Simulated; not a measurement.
A plane-wave DFT run (scalar-relativistic PAW potentials unless the input names others): input and command.

```yaml
crystal:
  lattice:
    - [4.2282683615, 0.0, 0.0]
    - [-2.1141341807, 3.661787815, 0.0]
    - [0.0, 0.0, 6.9075407122]
  atoms:
    - { symbol: Cd, position: [0.6666666667, 0.3333333333, 0.5002336604] }
    - { symbol: Cd, position: [0.3333333333, 0.6666666667, 1.0002336604] }
    - { symbol: Se, position: [0.6666666667, 0.3333333333, 0.8756263396] }
    - { symbol: Se, position: [0.3333333333, 0.6666666667, 0.3756263396] }
basis:
  ecutwfc: 420
kpoints:
  mp_grid: { grid: [12, 12, 6] }
hamiltonian:
  xc: pbesol
scf:
  occupations: { method: gaussian, width: 0.02 }
  max_iter: 100
output:
  forces: true
  eigenvalues: true
  stress: true
accuracy: [1, 2]
```

```bash
dft run input.yaml --threads 1 --pin off --max-ram 2560MiB --backend cpu --events-out ev --progress --plain --runs-dir out
```

**Question.** Will this input run?

**Answer.** The program refuses it, because of a value of the wrong type (accuracy: not typed → [1, 2]). Without that key it is accepted.

Abridged log:
```
Error: YAML parse error: error: line 24 column 11: expected string scalar
  --> <input>:24:11
   |
22 |   eigenvalues: true
23 |   stress: true
24 | accuracy: [1, 2]
   |           ^ expected string scalar
```